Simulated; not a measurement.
# Rb2P3: a short molecular-dynamics run, part 2 of 2

Aim: set Rb2P3 (a database structure, 10 atoms, not relaxed) in motion for 60 steps of 2 fs under a Langevin thermostat at 900 K, and see how temperature, energy and positions respond.

DFT PBE, plane waves, PAW, scalar-relativistic, no spin polarisation. The steps go on from the part before.

## Step 4: Frames and traces

The trajectory, every 4 steps (energies from step 0); msd is the mean square displacement from the start, the centre of mass held:

| time (fs) | T (K) | potential energy change (meV/atom) | msd Rb (Å²) | msd P (Å²) |
| --- | --- | --- | --- | --- |
| 0.0 | 810 | 0.0 | 0.000 | 0.000 |
| 8.0 | 854 | 19.6 | 0.001 | 0.005 |
| 16.0 | 676 | 48.2 | 0.006 | 0.015 |
| 24.0 | 774 | 38.2 | 0.013 | 0.025 |
| 32.0 | 922 | 34.6 | 0.021 | 0.039 |
| 40.0 | 788 | 59.6 | 0.030 | 0.060 |
| 48.0 | 605 | 77.2 | 0.040 | 0.077 |
| 56.0 | 483 | 84.7 | 0.050 | 0.087 |
| 64.0 | 531 | 89.1 | 0.062 | 0.092 |
| 72.0 | 584 | 79.4 | 0.075 | 0.089 |
| 80.0 | 639 | 65.2 | 0.086 | 0.082 |
| 88.0 | 882 | 54.4 | 0.098 | 0.074 |
| 96.0 | 833 | 55.8 | 0.113 | 0.067 |
| 104.0 | 505 | 80.1 | 0.127 | 0.061 |
| 112.0 | 545 | 78.2 | 0.142 | 0.055 |
| 120.0 | 562 | 69.7 | 0.157 | 0.049 |

time (fs), T (K) and a bar:
```
      0.0        810 #####################
      6.0        943 ############################
     10.0        788 ###################
     16.0        676 #############
     20.0        657 ###########
     26.0        781 ###################
     32.0        922 ###########################
     36.0        968 ##############################
     42.0        713 ###############
     46.0        608 #########
     52.0        533 ####
     58.0        515 ###
     62.0        473 #
     68.0        514 ###
     74.0        603 ########
     78.0        652 ###########
     84.0        770 ##################
     88.0        882 #########################
     94.0        891 #########################
    100.0        744 #################
    104.0        505 ##
    110.0        465 
    114.0        645 ###########
    120.0        562 ######
```

Pair distribution over the second half of the run:

| r (Å) | g P–P | g Rb–P |
| --- | --- | --- |
| 0.68 | 0.00 | 0.00 |
| 0.84 | 0.00 | 0.00 |
| 1.00 | 0.00 | 0.00 |
| 1.16 | 0.00 | 0.00 |
| 1.32 | 0.00 | 0.00 |
| 1.48 | 0.00 | 0.00 |
| 1.64 | 0.00 | 0.00 |
| 1.80 | 0.00 | 0.00 |
| 1.96 | 0.78 | 0.00 |
| 2.12 | 7.07 | 0.00 |
| 2.28 | 5.09 | 0.00 |
| 2.44 | 0.43 | 0.00 |
| 2.60 | 0.00 | 0.00 |
| 2.76 | 0.00 | 0.00 |
| 2.92 | 0.00 | 0.11 |

First peaks of g(r) (not always the tallest), and, where a minimum follows, the mean number of second-named atoms round a first-named one up to the next minimum:

| pair | peak (Å) | height | minimum (Å) | neighbours |
| --- | --- | --- | --- | --- |
| P–P | 2.20 | 7.8 | 2.52 | 2.0 |

## Step 5: Frames from the trajectory

Extended XYZ, with forces in eV/Å:

```xyz
10
Lattice="-4.835 0.000 4.519 4.835 0.000 4.519 0.000 7.337 4.519" Properties=species:S:1:pos:R:3:forces:R:3 pbc="T T T" time_fs=16.0 T=676 dE=0.4819
Rb   -2.111    0.079    4.472   -0.164   -0.073    0.208
Rb    2.124   -0.059    4.508   -0.210    0.080   -0.020
Rb   -2.340    3.699    6.798   -0.133   -0.087    0.010
Rb    2.465    3.650    6.784   -0.091    0.001   -0.011
P    -0.102    0.916    1.904    0.309    4.186   -0.153
P    -0.137    6.298    6.350    0.044   -3.375    0.492
P    -0.108    6.253   11.722    0.090    0.221   -0.575
P     0.014    1.082    7.239    0.040    0.060   -0.770
P    -0.085    2.144    9.074   -0.015    0.002    0.847
P     0.019    5.228    4.525    0.129   -1.014   -0.027
10
Lattice="-4.835 0.000 4.519 4.835 0.000 4.519 0.000 7.337 4.519" Properties=species:S:1:pos:R:3:forces:R:3 pbc="T T T" time_fs=30.0 T=952 dE=0.3121
Rb   -2.139    0.152    4.430   -0.135   -0.187    0.336
Rb    2.143   -0.092    4.500   -0.441    0.089   -0.083
Rb   -2.283    3.713    6.807   -0.331   -0.256    0.055
Rb    2.517    3.629    6.789   -0.158    0.063   -0.012
P    -0.198    0.917    1.874    0.435    0.548    0.684
P    -0.230    6.129    6.358    0.223    0.359    0.698
P    -0.171    6.273   11.730    0.191    0.386   -0.716
P     0.030    1.092    7.238   -0.081    0.204   -0.272
P    -0.134    2.119    9.147    0.046    0.108   -0.405
P     0.045    5.209    4.503    0.252   -1.315   -0.284
10
Lattice="-4.835 0.000 4.519 4.835 0.000 4.519 0.000 7.337 4.519" Properties=species:S:1:pos:R:3:forces:R:3 pbc="T T T" time_fs=44.0 T=665 dE=0.6910
Rb   -2.175    0.231    4.406   -0.084   -0.371    0.452
Rb    2.129   -0.107    4.498   -0.438   -0.014   -0.163
Rb   -2.254    3.698    6.769   -0.685   -0.596    0.148
Rb    2.560    3.604    6.782   -0.236    0.214   -0.021
P    -0.288    0.938    1.893    0.606   -1.799    1.261
P    -0.303    5.912    6.399    0.611    2.206   -0.149
P    -0.165    6.290   11.702    0.190    0.410   -0.537
P     0.041    1.117    7.217   -0.235   -0.057    0.304
P    -0.183    2.062    9.204    0.128    0.653   -1.520
P     0.091    5.126    4.441    0.142   -0.644    0.224
10
Lattice="-4.835 0.000 4.519 4.835 0.000 4.519 0.000 7.337 4.519" Properties=species:S:1:pos:R:3:forces:R:3 pbc="T T T" time_fs=60.0 T=563 dE=0.8860
Rb   -2.240    0.301    4.411    0.057   -0.547    0.587
Rb    2.105   -0.125    4.512   -0.303   -0.077   -0.152
Rb   -2.241    3.663    6.739   -0.736   -0.612    0.127
Rb    2.622    3.596    6.787   -0.329    0.304   -0.066
P    -0.302    0.908    1.964    0.706   -1.390   -0.008
P    -0.310    5.865    6.477    0.903    1.698   -1.319
P    -0.123    6.357   11.690    0.128   -0.879   -0.189
P     0.031    1.131    7.243   -0.234    0.317    0.313
P    -0.205    2.062    9.194    0.063    0.219   -0.328
P     0.136    4.977    4.357   -0.256    0.968    1.035
10
Lattice="-4.835 0.000 4.519 4.835 0.000 4.519 0.000 7.337 4.519" Properties=species:S:1:pos:R:3:forces:R:3 pbc="T T T" time_fs=76.0 T=644 dE=0.7196
Rb   -2.281    0.342    4.421    0.247   -0.631    0.636
Rb    2.063   -0.174    4.517   -0.123   -0.032   -0.130
Rb   -2.229    3.582    6.728   -0.513   -0.242    0.098
Rb    2.702    3.594    6.783   -0.351    0.211   -0.101
P    -0.273    0.769    1.978    0.601    0.174   -0.766
P    -0.233    5.905    6.439    0.583    0.438   -1.112
P    -0.051    6.342   11.703    0.038   -0.722   -0.216
P     0.041    1.150    7.281   -0.210   -0.189   -0.492
P    -0.192    2.084    9.155   -0.069   -0.200    1.121
P     0.168    4.938    4.342   -0.202    1.194    0.963
10
Lattice="-4.835 0.000 4.519 4.835 0.000 4.519 0.000 7.337 4.519" Properties=species:S:1:pos:R:3:forces:R:3 pbc="T T T" time_fs=90.0 T=935 dE=0.5302
Rb   -2.299    0.376    4.435    0.425   -0.626    0.514
Rb    2.023   -0.219    4.515    0.081    0.033   -0.101
Rb   -2.240    3.507    6.723   -0.338    0.075    0.118
Rb    2.749    3.629    6.786   -0.310    0.134   -0.078
P    -0.182    0.711    1.971    0.286    1.337   -0.834
P    -0.140    5.960    6.308    0.211   -0.603    0.317
P     0.049    6.305   11.706   -0.107   -0.054   -0.364
P     0.055    1.179    7.256   -0.153   -0.729   -0.325
P    -0.199    2.067    9.173   -0.072   -0.096    0.948
P     0.237    5.006    4.408   -0.023    0.529   -0.196
10
Lattice="-4.835 0.000 4.519 4.835 0.000 4.519 0.000 7.337 4.519" Properties=species:S:1:pos:R:3:forces:R:3 pbc="T T T" time_fs=104.0 T=505 dE=0.8012
Rb   -2.285    0.418    4.466    0.515   -0.634    0.254
Rb    1.962   -0.257    4.508    0.306    0.095   -0.103
Rb   -2.282    3.452    6.737   -0.175    0.211    0.167
Rb    2.804    3.630    6.799   -0.358    0.117   -0.041
P    -0.077    0.749    1.933    0.011    0.714   -0.197
P    -0.064    5.988    6.207   -0.410    0.793    3.244
P     0.145    6.228   11.671   -0.215    0.455   -0.049
P     0.057    1.147    7.185   -0.098   -0.728    0.563
P    -0.179    2.042    9.228   -0.060    0.081   -0.657
P     0.297    5.073    4.502    0.484   -1.104   -3.182
10
Lattice="-4.835 0.000 4.519 4.835 0.000 4.519 0.000 7.337 4.519" Properties=species:S:1:pos:R:3:forces:R:3 pbc="T T T" time_fs=120.0 T=562 dE=0.6968
Rb   -2.262    0.460    4.501    0.554   -0.759    0.060
Rb    1.916   -0.307    4.493    0.435    0.137   -0.127
Rb   -2.332    3.403    6.742    0.007    0.310    0.191
Rb    2.848    3.603    6.834   -0.425    0.173   -0.102
P    -0.026    0.849    1.898   -0.037   -0.160    0.823
P    -0.064    6.081    6.256    0.058   -0.648    0.731
P     0.214    6.172   11.640   -0.342    0.870   -0.297
P     0.026    1.086    7.157    0.055   -0.552    0.873
P    -0.125    2.026    9.231   -0.288    0.777   -2.045
P     0.372    5.081    4.436   -0.017   -0.147   -0.107
```

## Step 6: Outcome

The summary covers parts 1 to 2.

```
                             quantity                          value
                               length               60 steps of 2 fs
     temperature, first and last step                  810 and 562 K
             temperature, second half  mean 652 K, from 465 to 935 K
        potential energy, second half    +72 meV/atom from the start
mean square displacement, second half           Rb 0.104, P 0.073 Å²
```

In words: Against a set 900 K the second half averages 652 K with a spread of 143 K (in equilibrium 10 atoms would scatter by about 232 K, over a far longer run); 72 meV/atom has gone into potential energy, and a thermostat that acts over some 100 fs has not made it up in 120 fs. No atom gets farther than 0.57 Å from its start, with the drift of the whole removed, against a typical distance of 2.2 Å between sites at the start. 120 fs on 10 atoms is far too short and small for converged averages.

Timing: the run behind this (10 atoms in its input) took 5 min of wall time on 2 threads of Arm Neoverse V2, with a peak memory of 0.59 GiB. The command was `dft run input.yaml --threads 2 --pin off --max-ram 2560MiB --backend cpu --events-out ev --progress --plain --runs-dir out`. The host was shared, and the program was a development build.
